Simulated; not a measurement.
Input and command of a calculation (plane waves; scalar-relativistic PAW potentials unless the input names others):

```yaml
crystal:
  lattice:
    - [0.0, 2.7946076125, 2.7946076125]
    - [2.7946076125, 0.0, 2.7946076125]
    - [2.7946076125, 2.7946076125, 0.0]
  atoms:
    - { symbol: Ga, position: [0.0, 0.0, 0.0] }
    - { symbol: P, position: [0.75, 0.75, 0.75] }
basis:
  ecutwfc: 420
kpoints:
  mp_grid: { grid: [8, 8, 8] }
hamiltonian:
  xc: pbe
scf:
  occupations: { method: gaussian, width: 0.02 }
  mixing: { algorithm: anderson, beta: 0.001, ndim: 1 }
  max_iter: 75
output:
  forces: true
  eigenvalues: true
  stress: true
```

```bash
dft run input.yaml --threads 1 --pin off --max-ram 1331MiB --backend cpu --events-out ev --progress --plain --runs-dir out
```

Abridged log:
```
Basis set: ecut = 420 eV, 869 PW (Γ), exchange–correlation on 54×54×54 points (8 copies of the dense FFT grid, shifted against one another)
Bands: 13, of which v1, the nominal top of the filled ones, is band 9 counted from 1 (8 counted from 0)
Symmetry: 24 space group operations
k-points: 29 of 512 (time reversal used)
SCF iter   1: F=—  HF=-4539.538573 eV  |F-HF|=—  |Δ(HF+E_count)|=         —  Δρ=1.55e-3  dr2=1.56e-3  ethr=1.77e-3  ⟨swp⟩=6.5  Hψ=2537  notcnv=0
SCF iter   2: F=—  HF=-4539.537849 eV  |F-HF|=—  |Δ(HF+E_count)|=   7.24e-4  Δρ=1.37e-3  dr2=1.42e-3  ethr=8.67e-6  ⟨swp⟩=2.2  Hψ=916  notcnv=0
SCF iter   3: F=—  HF=-4539.537848 eV  |F-HF|=—  |Δ(HF+E_count)|=   1.08e-6  Δρ=1.37e-3  dr2=1.42e-3  ethr=7.91e-6  ⟨swp⟩=1.3  Hψ=385  notcnv=0
SCF iter   4: F=—  HF=-4539.537847 eV  |F-HF|=—  |Δ(HF+E_count)|=   7.38e-7  Δρ=1.36e-3  dr2=1.42e-3  ethr=7.90e-6  ⟨swp⟩=1.1  Hψ=380  notcnv=0
SCF iter   5: F=—  HF=-4539.537846 eV  |F-HF|=—  |Δ(HF+E_count)|=   6.63e-7  Δρ=1.36e-3  dr2=1.42e-3  ethr=7.88e-6  ⟨swp⟩=1.2  Hψ=382  notcnv=0
SCF iter   6: F=—  HF=-4539.537846 eV  |F-HF|=—  |Δ(HF+E_count)|=   8.18e-8  Δρ=1.36e-3  dr2=1.41e-3  ethr=7.87e-6  ⟨swp⟩=1.1  Hψ=382  notcnv=0
SCF iter   7: F=—  HF=-4539.537846 eV  |F-HF|=—  |Δ(HF+E_count)|=   8.83e-8  Δρ=1.36e-3  dr2=1.41e-3  ethr=7.85e-6  ⟨swp⟩=1.1  Hψ=387  notcnv=0
SCF iter   8: F=—  HF=-4539.537845 eV  |F-HF|=—  |Δ(HF+E_count)|=   8.55e-7  Δρ=1.36e-3  dr2=1.41e-3  ethr=7.84e-6  ⟨swp⟩=1.1  Hψ=380  notcnv=0
   ...
SCF iter  28: F=—  HF=-4539.537840 eV  |F-HF|=—  |Δ(HF+E_count)|=   5.07e-7  Δρ=1.33e-3  dr2=1.35e-3  ethr=7.53e-6  ⟨swp⟩=1.1  Hψ=379  notcnv=0
SCF iter  29: F=—  HF=-4539.537840 eV  |F-HF|=—  |Δ(HF+E_count)|=   3.44e-7  Δρ=1.33e-3  dr2=1.35e-3  ethr=7.50e-6  ⟨swp⟩=1.1  Hψ=380  notcnv=0
SCF iter  30: F=—  HF=-4539.537840 eV  |F-HF|=—  |Δ(HF+E_count)|=   3.11e-7  Δρ=1.33e-3  dr2=1.34e-3  ethr=7.50e-6  ⟨swp⟩=1.1  Hψ=381  notcnv=0
SCF iter  31: F=—  HF=-4539.537841 eV  |F-HF|=—  |Δ(HF+E_count)|=   5.38e-7  Δρ=1.33e-3  dr2=1.34e-3  ethr=5.56e-6  ⟨swp⟩=2.2  Hψ=1422  notcnv=0
Mixer restart at iter 31: flushing history
iteration 31: the SCF's residuals had fallen too slowly under its mixing. It goes on by minimising its free energy, and can end on another state than longer mixing would; under `scf.algorithm: density_mixing` no SCF does so, but by `scf.convergence.dm_fallback`
SCF iter  32: F=—  HF=-4539.537958 eV  |F-HF|=—  |Δ(HF+E_count)|=   1.17e-4  Δρ=4.39e-4  dr2=1.19e-4  ethr=5.56e-6  ⟨swp⟩=3.0  Hψ=3678  notcnv=0
SCF iter  33: F=—  HF=-4539.537922 eV  |F-HF|=—  |Δ(HF+E_count)|=   3.59e-5  Δρ=4.31e-5  dr2=1.24e-6  ethr=6.61e-7  ⟨swp⟩=3.0  Hψ=1653  notcnv=0
SCF iter  34: F=-4539.537922 eV  HF=-4539.537922 eV  |F-HF|=8.56e-9  |Δ(HF+E_count)|=   1.06e-7  Δρ=4.36e-6  dr2=1.18e-8  ethr=5.56e-10  ⟨swp⟩=3.4  Hψ=1480  notcnv=0
SCF iter  35: F=-4539.537922 eV  HF=-4539.537922 eV  |F-HF|=8.56e-9  |Δ(HF+E_count)|=  8.19e-11  Δρ=4.36e-6  dr2=1.18e-8  ethr=6.53e-11  ⟨swp⟩=2.7  Hψ=1484  notcnv=0
SCF 1 converged in 35 iterations: F = -4539.537922 eV  dr2 = 1.18e-8
SCF converged after 35 iterations
Free energy (F): -4539.537922 eV
Harris-Foulkes:  -4539.537922 eV  (|F-HF|=8.56e-9)
Internal energy: -4539.537922 eV  (E = F + TS)
E sigma→0 (E₀):  -4539.537922 eV
Fermi energy:    6.778601 eV
--- Forces (eV/Å), atoms counted from 1 ---
  atom   1  Ga     0.00000000     0.00000000     0.00000000
  atom   2  P      0.00000000     0.00000000     0.00000000
--- Stress (GPa, compression-positive) ---
       -3.118870       0.000000       0.000000
        0.000000      -3.118870       0.000000
        0.000000       0.000000      -3.118870
  P = ⅓ Tr σ = -3.1189 GPa (-31.189 kbar)
```

One setting here is unusual or wrong in general: mixing far too weak (scf.mixing: not typed → {"algorithm": "anderson", "beta": 0.001, "ndim": 1}). For this cell it did little harm to the result: the run converged in 35 SCF iterations (reference: 6) with an energy at zero smearing within 0.01 meV/atom of the reference's, pressure -3.12 GPa, largest force 0.000 eV/Å, gap on the mesh 1.22 eV. A reference run from the same start on usual settings converged with pressure -3.12 GPa, largest force 0.000 eV/Å, gap on the mesh 1.22 eV.

Cost: of two timed runs behind this (inputs of 2 atoms), the shorter took 5.2 s of wall time and the longer 17 s, on one thread (processor not recorded). For example: PBE single point, 5.2 s. The program was a development build.
